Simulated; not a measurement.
Runs of the program on In. Symmetry: P6_3/mmc, No. 194, hexagonal system. The conventional cell has a = 3.335 Å, b = 3.335 Å, c = 5.509 Å, α = 90.00°, β = 90.00°, γ = 120.00°. In (site symmetry -6m2) is surrounded by 12 In at 3.34 to 3.36 Å. This isn't the form of In at room conditions, which is tetragonal.

| task | potentials or basis | cell | cutoff (eV) | target pressure (GPa) | gap on the mesh (eV) | pressure (GPa) | V0 of scaled cells (Å³/atom) | B0 (GPa) |
| --- | --- | --- | --- | --- | --- | --- | --- | --- |
| relaxation of cell and atoms | built-in PAW | relaxed to 10 GPa | 420 | 10 | none | 10.0 | - | - |
| relaxation of cell and atoms | built-in PAW | relaxed to 20 GPa | 420 | 20 | none | 20.0 | - | - |
| relaxation of cell and atoms | built-in PAW | relaxed to 30 GPa | 420 | 30 | none | 30.0 | - | - |
| equation of state | PseudoDojo standard | as given | 952 | - | - | - | (a) | 44 |
| relaxation of cell and atoms | built-in PAW | relaxed to 2 GPa | 420 | 2 | none | 2.0 | - | - |
| equation of state | built-in PAW earlier set | as given | 710 | - | - | - | 25.63 | 44 |
| equation of state | built-in PAW | as given | 420 | - | - | - | 25.63 | 44 |
| relaxation of cell and atoms | built-in PAW | relaxed to 5 GPa | 420 | 5 | none | 5.0 | - | - |
| relaxation of cell and atoms | built-in PAW | relaxed | 420 | 0 | none | 0.0 | - | - |
| equation of state | PseudoDojo stringent | as given | 1116 | - | - | - | 25.67 | 44 |

Alike in all rows: level PBEsol; no spin polarisation; k mesh 9 × 9 × 5; smearing fermi-dirac 0.05 eV.

Problem. Fill in the values left out.

Solution. (a) 25.65.

Caveats: the plane-wave basis is chosen anew once the cell has moved, so the energies of steps on either side of that aren't comparable (some runs); the PAW data sets come from PBE, with cores solved anew for the run's functional, which leaves a small shift of forces and pressure (some runs); the cell was scaled at fixed shape and fractional positions, which overstates the stiffness of a crystal with free parameters, most of all of layers and chains (some runs); the volume moved by over 15 % (some runs).

A k mesh can miss the band edges, and the runs leave out spin-orbit coupling on In.

A gap of «none» marks a metal or a gap under the smearing width.

Wall-clock times with 2 atoms in the input: PBEsol cell relaxation (6 runs), 7.6 to 16 s each; PBEsol equation of state (4 runs), 13 to 39 s each. They ran on 2 threads of Intel Xeon Platinum 8259CL (Skylake/Cascade Lake). Each time covers all that its run computed. The hosts were shared, and the program was a development build.
